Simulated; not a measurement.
# Two inputs for LaSbO4

Cell: a computed structure from the Materials Project (it need not be an observed phase), atoms as given.

Space group P2_1/c (No. 14); a = 5.4106, b = 5.0861, c = 13.6232 Å, β = 109.26°.

| site | Wyckoff | site symmetry | x | y | z |
| --- | --- | --- | --- | --- | --- |
| La | 4e | 1 | 0.3452 | 0.8033 | 0.3363 |
| Sb | 4e | 1 | 0.0817 | 0.7515 | 0.0694 |
| O9 | 4e | 1 | 0.2438 | 0.4361 | 0.0266 |
| O13 | 4e | 1 | 0.0083 | 0.6025 | 0.1874 |
| O17 | 4e | 1 | 0.8641 | 0.0720 | 0.0559 |
| O21 | 4e | 1 | 0.4138 | 0.8762 | 0.1665 |

One atom of each set is listed.

Reference run. The numbers come from a DFT calculation (PBE, plane waves and PAW, scalar-relativistic, 420 eV cutoff, Γ-centred 5×5×2 k-points, Fermi–Dirac smearing 0.02 eV).

(1) The input is changed as follows: `hamiltonian.hubbard`: not typed → {sites: [{species: La, l: f, u_eff: 2.0}], double_counting: fll}. What happens to V_zz (10²¹ V/m²) and η?

## Answers

(1) 

```tsv
site	V_zz reference	η reference	V_zz changed	η changed
La	10.22	0.86	10.23	0.87
Sb	3.57	0.84	3.58	0.85
O9	-7.15	0.88	-7.14	0.88
O13	8.75	0.09	8.82	0.09
O17	-8.18	0.75	-8.19	0.75
O21	8.29	0.21	8.32	0.20
```

The largest change of V_zz is on O13, from 8.75 to 8.82. In per cent, |V_zz| changes by 0 on La, 0 on Sb, 0 to +1 on O (all sites that start above 0.5). SCF iterations: 9 and 12.

On the reference run: At this cell the principal stresses reach 5 GPa in size with PBE, which can matter for small gradients. The largest force is 0.5 eV/Å, so the atoms aren't at the calculated equilibrium and relaxing them would move these values. Without spin–orbit coupling (the program notes it for La and Sb) the gradients can shift by some per cent, and by up to a factor of two, as the program warns. With these PAW files V_zz is typically within 2 to 3 % of all-electron values, but misses above 10 % occur on Sb.

Time and hardware: of two timed runs behind this (inputs of 24 atoms), the shorter needed 3 min of wall time and the longer 3.9 min, on one thread of Intel Xeon at 2.5 GHz (Skylake/Cascade Lake). Launch command: `dft run input.yaml --threads 1 --pin off --max-ram 3072MiB --backend cpu --events-out ev --progress --plain --runs-dir out`. The hosts were shared, and the program was a development build.
